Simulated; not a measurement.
The following input was run with an electronic-structure code.

```yaml
crystal:
  lattice:
    - [1.4061067134, 0.8118160895, 4.6642441119]
    - [-1.4061067134, 0.8118160895, 4.6642441119]
    - [0.0, -1.6236321789, 4.6642441119]
  atoms:
    - { symbol: Li, position: [0.0, 0.0, 0.0] }
    - { symbol: Co, position: [0.5, 0.5, 0.5] }
    - { symbol: O, position: [0.239548144, 0.239548144, 0.239548144] }
    - { symbol: O, position: [0.760451856, 0.760451856, 0.760451856] }
basis:
  ecutwfc: 420
kpoints:
  mp_grid: { grid: [12, 12, 12] }
hamiltonian:
  xc: pbe
  hubbard: { sites: [{ species: Co, l: d, u_eff: 3.32 }] }
scf:
  occupations: { method: gaussian, width: 0.02 }
output:
  forces: true
  stress: true
  eigenvalues: true
relax:
  adjacent_minimum: "off"
  f_tol: 0.01
  max_steps: 30
  cell: { stress_tol: 0.1, fix: [volume] }
```

Run as
```bash
dft run input.yaml --threads 1 --pin off --max-ram 2560MiB --backend cpu --events-out ev --progress --plain --runs-dir out
```

These are results of DFT PBE+U, scalar-relativistic, plane waves, PAW, not measurements.

Part of what the program printed, abridged (final results; tables in files aren't shown):

```
SCF 4 converged in 5 iterations: F = -6465.051397 eV  dr2 = 9.36e-11
SCF converged after 5 iterations
Free energy (F): -6465.051397 eV
Harris-Foulkes:  -6465.051397 eV  (|F-HF|=7.28e-12)
Internal energy: -6465.051397 eV  (E = F + TS)
E sigma→0 (E₀):  -6465.051397 eV
Fermi energy:    11.108303 eV
--- Per-component energies (eV) ---
  E_band       = -425.263547
  E_kinetic    = 824.982841
  E_local      = -4692.323176  (includes V_loc(G=0)·N_el)
  E_nonlocal   = 517.338327
  E_hartree    = 1953.687609
  E_xc         = -317.712086
  E_vxc        = -407.979625  (∫ρ·V_xc dr)
  E_hubbard    = 1.583305  (on-site DFT+U / exact-exchange correction)
  E_vhub       = -9.071498  (the Hubbard potential's part of the band-sum identity)
  E_paw        = -1849.089455  (= ΣΔE_a)
  E_vpaw       = -565.590096  (= ΣTr[D̂ρ^β])
  E_aug_tail   = 0.004815  (compensation charges beyond the density's cutoff)
  E_ewald      = -2903.523576
  E_smearing   =  0.000000  (= −TS)
--- Forces (eV/Å), atoms counted from 1 ---
  atom   1  Li     0.00000000     0.00000000     0.00000000
  atom   2  Co     0.00000000     0.00000000     0.00000000
  atom   3  O      0.00000000     0.00000000     0.00919392
  atom   4  O      0.00000000     0.00000000    -0.00919392
--- Stress (GPa, compression-positive) ---
        4.673508       0.000000       0.000000
        0.000000       4.673508       0.000000
        0.000000       0.000000       4.719749
  P = ⅓ Tr σ = 4.6889 GPa (46.889 kbar)
--- Band table (eV; the first three rows and the last of 189) ---
  k-point 0: bands = ["-84.3086", "-47.5881", "-47.5881", "-47.5245", "-33.6654", "-9.1274", "-7.3562", "3.5828", "5.7409", "5.7409", "8.2510", "8.2510", "8.8817", "8.9273", "8.9273", "9.3386", "13.1309", "13.1309", "16.8481", "18.7877"]
  k-point 1: bands = ["-84.3080", "-47.5931", "-47.5893", "-47.5237", "-33.6629", "-9.0445", "-7.3414", "3.6881", "5.5720", "5.8035", "7.8844", "7.9714", "8.8129", "8.9545", "9.1327", "9.4770", "12.9186", "13.0918", "17.1486", "19.1920"]
  k-point 2: bands = ["-84.3065", "-47.6068", "-47.5925", "-47.5215", "-33.6562", "-8.8083", "-7.3039", "3.9878", "5.1990", "5.9738", "7.0107", "7.5279", "8.6720", "8.9724", "9.3589", "9.6033", "12.5837", "13.0096", "17.9129", "20.1226"]
  k-point 188: bands = ["-84.3083", "-47.5881", "-47.5881", "-47.5245", "-33.6647", "-8.9767", "-7.6000", "4.5138", "5.7638", "5.7638", "7.2644", "8.2748", "8.2748", "8.8446", "8.8446", "9.6295", "13.1450", "13.1450", "18.0449", "19.2207"]
Occupation matrices written to <dir>
--- Relaxed structure (3 steps of the walk, 3 accepted, 1 SCFs on fresh bases) ---
  F+E_penalty+E_count = -6465.05139743 eV   max|allowed force component| = 9.194e-3 eV/Å   (the final SCF, on the basis selected at the relaxed cell)
  cell:  # Å, volume = 31.9454 Å³
    - [1.40987882, 0.81399391, 4.63931925]
    - [-1.40987882, 0.81399391, 4.63931925]
    - [0.0, -1.62798783, 4.63931925]
  atoms:
    - { symbol: Li, position: [0.0, 0.0, 0.0] }
    - { symbol: Co, position: [0.5, 0.5, 0.49999999] }
    - { symbol: O, position: [0.24060659, 0.24060659, 0.24060659] }
    - { symbol: O, position: [0.75939340, 0.75939340, 0.75939340] }
```

The relaxation met its thresholds.

Time: 37 s on 1 thread of Intel(R) Xeon(R) Platinum 8375C CPU @ 2.90GHz (Ice Lake) (shared host), peak memory 0.53 GiB.